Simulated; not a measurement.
**Point defect: S on a Te site in Te₂W**

These are results of an electronic-structure code, DFT PBE+D3(BJ), scalar-relativistic, plane waves, PAW, not measurements. Settings: 420 eV cutoff, 2×2×2 k-mesh, Gaussian smearing of 0.01 eV, collinear spin in charge +1, -1 alone.

Host crystal, relaxed:

```yaml
crystal:
  lattice:
    - [3.50934, 0.00000, 0.00000]
    - [-1.75467, 3.03917, 0.00000]
    - [0.00000, 0.00000, 17.35043]
  atoms:
    - { symbol: Te, position: [0.33333, 0.66667, 0.89485] }
    - { symbol: Te, position: [0.33333, 0.66667, 0.10515] }
    - { symbol: W, position: [0.00000, 0.00000, 0.00000] }
```

Supercell of 36 atoms, rows in host cell vectors: 2 -2 0; 2 4 0; 0 0 1. Atoms relax at the host's cell from a start displaced at random by 0.05 Å near the defect, so other minima may exist. The cell is small, so energies carry finite-size errors of tenths of an eV. The host's Kohn–Sham gap is 1.20 eV. Atoms are taken from and returned to the elements' standard states.

Spin-orbit coupling is left out, which matters for the bands and energies of heavy elements. Starting moments were lost in some runs.

Defect: S on a Te site at (0.333, 0.667, 0.895) of the host cell.

Problem. What is the formation energy of the neutral defect?

Solution. -1.15 eV.

Problem. Does the neutral defect carry a moment, and how do its surroundings relax?

Solution. The neutral run had no spin polarisation, so a moment wasn't tested. The nearest neighbours before are 3 W at 2.73 Å; after relaxation the atoms near the site are 3 W at 2.41 Å, 1 Te at 3.39 Å; the largest move is 0.42 Å.

Wall-clock times with 36 atoms in the input, where recorded: PBE+D3(BJ) single point, 51 s on 4 threads of Arm Neoverse V2; PBE+D3(BJ) relaxation (3 runs), 7.6 to 17 min each on 4 threads of Intel Xeon 6975P-C (Granite Rapids). Launch command: `dft run input.yaml --threads 4 --pin off --max-ram 10240MiB --backend cpu --events-out ev --progress --plain --runs-dir out`. Each time covers all that its run computed. The machines were shared, and the program was a development build.
